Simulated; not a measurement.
Crystal: MgTe.

```
CELL_PARAMETERS angstrom
4.21429 0.00000 0.00000
-2.10715 3.64969 0.00000
0.00000 0.00000 6.86211
ATOMIC_POSITIONS crystal
Te 0.66667 0.33333 0.75000
Te 0.33333 0.66667 0.25000
Mg 0.00000 0.00000 0.00000
Mg 0.00000 0.00000 0.50000
```

The cell comes from a database or a generator and needn't be the stable form of this composition.

* Program: an electronic-structure code
* Task: single point
* Functional: PBE
* Potentials or basis: built-in PAW
* Cutoff: 420 eV (not typed: the program's choice for these potentials)
* k mesh: 7 × 7 × 4
* Occupations: fermi-dirac, width 0.05 eV
* Spin: no spin polarisation

On this cell: pressure 0.5 GPa; largest force under 0.003 eV/Å; band gap on the k mesh 1.07 eV, indirect (least direct gap 1.87 eV).

The same run follows on a disturbed copy (atoms moved at random, drawn with an rms of 0.05 Å):

```xyz
4
Lattice="4.2143 0.0000 0.0000 -2.1071 3.6497 0.0000 0.0000 0.0000 6.8621" Properties=species:S:1:pos:R:3 pbc="T T T"
Te    2.1170    1.2452    5.1907
Te    0.0031    2.4452    1.7342
Mg    0.0133   -0.0218    0.0061
Mg    0.0259    0.0210    3.4410
```

Problem. What changes?

Solution. The energy moves by +1.2 meV/atom; pressure 0.6 GPa; largest force 0.161 eV/Å; band gap on the k mesh 1.06 eV, indirect (least direct gap 1.87 eV).

Forces in eV/Å, atoms in the order of the input:
```
Te   0.015 -0.092 -0.131
Te   0.045 -0.013  0.046
Mg  -0.020  0.097  0.061
Mg  -0.040  0.009  0.024
```

Stress tensor (GPa, compression positive):
```
 0.56 -0.01  0.00
-0.01  0.64  0.04
 0.00  0.04  0.52
```

Caveats: odd divisions of the mesh miss points on the zone boundary, where band edges often lie, so the gap on the mesh can be too wide; spin-orbit coupling is left out, which moves the levels of the heavy elements.

A k mesh can miss the band edges.

Timing: of two timed runs behind this (PBE single point; inputs of 4 atoms), the shorter took 1.6 s of wall time and the longer 9.3 s, on 2 threads of AMD EPYC 7B13 (Zen 3). Launch command: `dft run input.yaml --threads 2 --pin off --max-ram 5120MiB --backend cpu --events-out ev --progress --plain --runs-dir out`. The hosts were shared with other jobs. The program was a development build.
